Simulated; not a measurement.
Input and steps of a relaxation of cell and atoms on Pb₃GeO₅ (Cmm2) from a database structure (PBE-D3(BJ)). The input holds the cell as the database lists it.

```yaml
crystal:
  lattice:
    - [3.788586, -3.844613, 0.0]
    - [3.788586, 3.844613, 0.0]
    - [0.0, 0.0, 5.500928]
  atoms:
    - { symbol: Ge, position: [0.0, 0.0, 0.483373] }
    - { symbol: Pb, position: [0.5, 0.5, 0.451866] }
    - { symbol: Pb, position: [0.5, 0.0, 0.978534] }
    - { symbol: Pb, position: [0.0, 0.5, 0.978534] }
    - { symbol: O, position: [0.813454, 0.186546, 0.29054] }
    - { symbol: O, position: [0.809321, 0.809321, 0.672772] }
    - { symbol: O, position: [0.190679, 0.190679, 0.672772] }
    - { symbol: O, position: [0.186546, 0.813454, 0.29054] }
    - { symbol: O, position: [0.5, 0.5, 0.030988] }
kpoints:
  mp_grid: { grid: [4, 4, 4] }
hamiltonian:
  xc: pbe
  dispersion: d3bj
scf:
  occupations: { method: fermi_dirac, width: 0.02 }
relax:
  f_tol: 0.005
  cell: {}
```

The trajectory has 10 recorded frames, each with fractional positions and then forces in eV/Å along x, y and z. Some frames, the last among them, repeat a geometry solved again on a basis re-selected at its cell; pressure is positive in compression.

Step 1: energy 0.0 meV/atom from step 1, largest force component 0.061 eV/Å, pressure -1.76 GPa; a = 5.398 Å, b = 5.398 Å, c = 5.501 Å, α = 90.00°, β = 90.00°, γ = 90.84°
```
Ge 0.0000 0.0000 0.4834     0.000   0.000   0.013
Pb 0.5000 0.5000 0.4519     0.000   0.000  -0.050
Pb 0.5000 0.0000 0.9785     0.000   0.000   0.005
Pb 0.0000 0.5000 0.9785     0.000   0.000   0.005
O  0.8135 0.1865 0.2905     0.000   0.033  -0.023
O  0.8093 0.8093 0.6728    -0.027   0.000   0.006
O  0.1907 0.1907 0.6728     0.027   0.000   0.006
O  0.1865 0.8135 0.2905     0.000  -0.033  -0.023
O  0.5000 0.5000 0.0310     0.000   0.000   0.061
```

Step 2 (rejected): energy +0.7 meV/atom from step 1, largest force component 0.275 eV/Å, pressure +2.44 GPa; a = 5.296 Å, b = 5.296 Å, c = 5.424 Å, α = 90.00°, β = 90.00°, γ = 91.14°
```
Ge 0.0000 0.0000 0.4837     0.000   0.000  -0.008
Pb 0.5000 0.5000 0.4534     0.000   0.000   0.116
Pb 0.5000 0.0000 0.9781     0.000   0.000  -0.004
Pb 0.0000 0.5000 0.9781     0.000   0.000  -0.004
O  0.8108 0.1892 0.2882     0.000  -0.252   0.176
O  0.8054 0.8054 0.6755     0.275   0.000  -0.188
O  0.1946 0.1946 0.6755    -0.275   0.000  -0.188
O  0.1892 0.8108 0.2882     0.000   0.252   0.176
O  0.5000 0.5000 0.0293     0.000   0.000  -0.076
```

Step 3: energy -3.1 meV/atom from step 1, largest force component 0.040 eV/Å, pressure -0.20 GPa; a = 5.353 Å, b = 5.353 Å, c = 5.481 Å, α = 90.00°, β = 90.00°, γ = 90.90°
```
Ge 0.0000 0.0000 0.4829     0.000   0.000   0.000
Pb 0.5000 0.5000 0.4537     0.000   0.000  -0.022
Pb 0.5000 0.0000 0.9780     0.000   0.000   0.022
Pb 0.0000 0.5000 0.9780     0.000   0.000   0.022
O  0.8124 0.1876 0.2894     0.000  -0.040   0.027
O  0.8082 0.8082 0.6731     0.031   0.000  -0.027
O  0.1918 0.1918 0.6731    -0.031   0.000  -0.027
O  0.1876 0.8124 0.2894     0.000   0.040   0.027
O  0.5000 0.5000 0.0323     0.000   0.000  -0.021
```

Problem. How does the relaxation go on, and where does it end?

Solution.
Step 4 (rejected): energy -3.1 meV/atom from step 1, largest force component 0.074 eV/Å, pressure +0.06 GPa; a = 5.347 Å, b = 5.347 Å, c = 5.481 Å, α = 90.00°, β = 90.00°, γ = 91.13°
```
Ge 0.0000 0.0000 0.4839     0.000   0.000   0.027
Pb 0.5000 0.5000 0.4507     0.000   0.000   0.074
Pb 0.5000 0.0000 0.9788     0.000   0.000  -0.026
Pb 0.0000 0.5000 0.9788     0.000   0.000  -0.026
O  0.8129 0.1871 0.2904     0.000   0.005  -0.014
O  0.8076 0.8076 0.6738     0.025   0.000  -0.022
O  0.1924 0.1924 0.6738    -0.025   0.000  -0.022
O  0.1871 0.8129 0.2904     0.000  -0.005  -0.014
O  0.5000 0.5000 0.0293     0.000   0.000   0.024
```

Step 5: energy -3.2 meV/atom from step 1, largest force component 0.016 eV/Å, pressure -0.02 GPa; a = 5.347 Å, b = 5.347 Å, c = 5.484 Å, α = 90.00°, β = 90.00°, γ = 91.02°
```
Ge 0.0000 0.0000 0.4832     0.000   0.000  -0.016
Pb 0.5000 0.5000 0.4531     0.000   0.000  -0.007
Pb 0.5000 0.0000 0.9784     0.000   0.000   0.007
Pb 0.0000 0.5000 0.9784     0.000   0.000   0.007
O  0.8127 0.1873 0.2896     0.000  -0.002   0.008
O  0.8080 0.8080 0.6731     0.000   0.000  -0.003
O  0.1920 0.1920 0.6731     0.000   0.000  -0.003
O  0.1873 0.8127 0.2896     0.000   0.002   0.008
O  0.5000 0.5000 0.0314     0.000   0.000   0.000
```

Step 6: energy -3.2 meV/atom from step 1, largest force component 0.007 eV/Å, pressure 0.00 GPa; a = 5.346 Å, b = 5.346 Å, c = 5.487 Å, α = 90.00°, β = 90.00°, γ = 91.03°
```
Ge 0.0000 0.0000 0.4830     0.000   0.000   0.002
Pb 0.5000 0.5000 0.4530     0.000   0.000   0.003
Pb 0.5000 0.0000 0.9787     0.000   0.000  -0.005
Pb 0.0000 0.5000 0.9787     0.000   0.000  -0.005
O  0.8126 0.1874 0.2896     0.000  -0.007   0.001
O  0.8080 0.8080 0.6729    -0.007   0.000   0.001
O  0.1920 0.1920 0.6729     0.007   0.000   0.001
O  0.1874 0.8126 0.2896     0.000   0.007   0.001
O  0.5000 0.5000 0.0315     0.000   0.000  -0.001
```

Step 7: energy -3.2 meV/atom from step 1, largest force component 0.000 eV/Å, pressure 0.00 GPa; a = 5.346 Å, b = 5.346 Å, c = 5.487 Å, α = 90.00°, β = 90.00°, γ = 91.03°
```
Ge 0.0000 0.0000 0.4831     0.000   0.000   0.000
Pb 0.5000 0.5000 0.4530     0.000   0.000   0.000
Pb 0.5000 0.0000 0.9786     0.000   0.000   0.000
Pb 0.0000 0.5000 0.9786     0.000   0.000   0.000
O  0.8127 0.1873 0.2897     0.000   0.000   0.000
O  0.8080 0.8080 0.6729     0.000   0.000   0.000
O  0.1920 0.1920 0.6729     0.000   0.000   0.000
O  0.1873 0.8127 0.2897     0.000   0.000   0.000
O  0.5000 0.5000 0.0315     0.000   0.000   0.000
```

Step 8: energy -2.4 meV/atom from step 1, largest force component 0.000 eV/Å, pressure -0.08 GPa; a = 5.346 Å, b = 5.346 Å, c = 5.487 Å, α = 90.00°, β = 90.00°, γ = 91.03°
```
Ge 0.0000 0.0000 0.4831     0.000   0.000   0.000
Pb 0.5000 0.5000 0.4530     0.000   0.000   0.000
Pb 0.5000 0.0000 0.9786     0.000   0.000   0.000
Pb 0.0000 0.5000 0.9786     0.000   0.000   0.000
O  0.8127 0.1873 0.2897     0.000   0.000   0.000
O  0.8080 0.8080 0.6729     0.000   0.000   0.000
O  0.1920 0.1920 0.6729     0.000   0.000   0.000
O  0.1873 0.8127 0.2897     0.000   0.000   0.000
O  0.5000 0.5000 0.0315     0.000   0.000   0.000
```

Step 9: energy -2.4 meV/atom from step 1, largest force component 0.001 eV/Å, pressure 0.00 GPa; a = 5.343 Å, b = 5.343 Å, c = 5.488 Å, α = 90.00°, β = 90.00°, γ = 91.05°
```
Ge 0.0000 0.0000 0.4831     0.000   0.000   0.000
Pb 0.5000 0.5000 0.4530     0.000   0.000  -0.001
Pb 0.5000 0.0000 0.9786     0.000   0.000   0.000
Pb 0.0000 0.5000 0.9786     0.000   0.000   0.000
O  0.8127 0.1873 0.2896     0.000   0.001   0.001
O  0.8079 0.8079 0.6729     0.000   0.000  -0.001
O  0.1921 0.1921 0.6729     0.000   0.000  -0.001
O  0.1873 0.8127 0.2896     0.000  -0.001   0.001
O  0.5000 0.5000 0.0314     0.000   0.000   0.001
```

Step 10: energy -2.4 meV/atom from step 1, largest force component 0.001 eV/Å, pressure 0.00 GPa; a = 5.343 Å, b = 5.343 Å, c = 5.488 Å, α = 90.00°, β = 90.00°, γ = 91.05°
```
Ge 0.0000 0.0000 0.4831     0.000   0.000   0.000
Pb 0.5000 0.5000 0.4530     0.000   0.000  -0.001
Pb 0.5000 0.0000 0.9786     0.000   0.000   0.000
Pb 0.0000 0.5000 0.9786     0.000   0.000   0.000
O  0.8127 0.1873 0.2896     0.000   0.001   0.001
O  0.8079 0.8079 0.6729     0.000   0.000  -0.001
O  0.1921 0.1921 0.6729     0.000   0.000  -0.001
O  0.1873 0.8127 0.2896     0.000  -0.001   0.001
O  0.5000 0.5000 0.0314     0.000   0.000   0.001
```

In 8 steps the volume changed by -2.3 %; between the first SCF and the last, each on a basis chosen for its cell, the energy fell by 2.4 meV an atom. Final cell: space group Cmm2 (No. 35), orthorhombic; conventional cell a = 7.486 Å, b = 7.624 Å, c = 5.488 Å, 17.40 Å³ an atom. Ge has 4 O at 1.78 Å; Pb has 5 O at 2.31–2.60 Å; Pb has 6 O at 2.58–2.69 Å; O has 1 Ge at 1.78 Å and 3 Pb at 2.55–2.58 Å; O has 1 Ge at 1.78 Å and 3 Pb at 2.58–2.60 Å; O has 5 Pb at 2.31–2.69 Å.

Command: `dft run input.yaml --threads 4 --pin off --max-ram 6451MiB --backend cpu --events-out ev --progress --plain --runs-dir out`.

Problem. What wall time did it need on 4 threads of Intel(R) Xeon(R) Processor @ 2.50GHz (Skylake/Cascade Lake), on a shared host, load about 0.9 per core, and what peak of host memory did it reach?

Solution. About 82 s, with a peak of 0.59 GiB.

(Simulation; spin polarisation is off.)
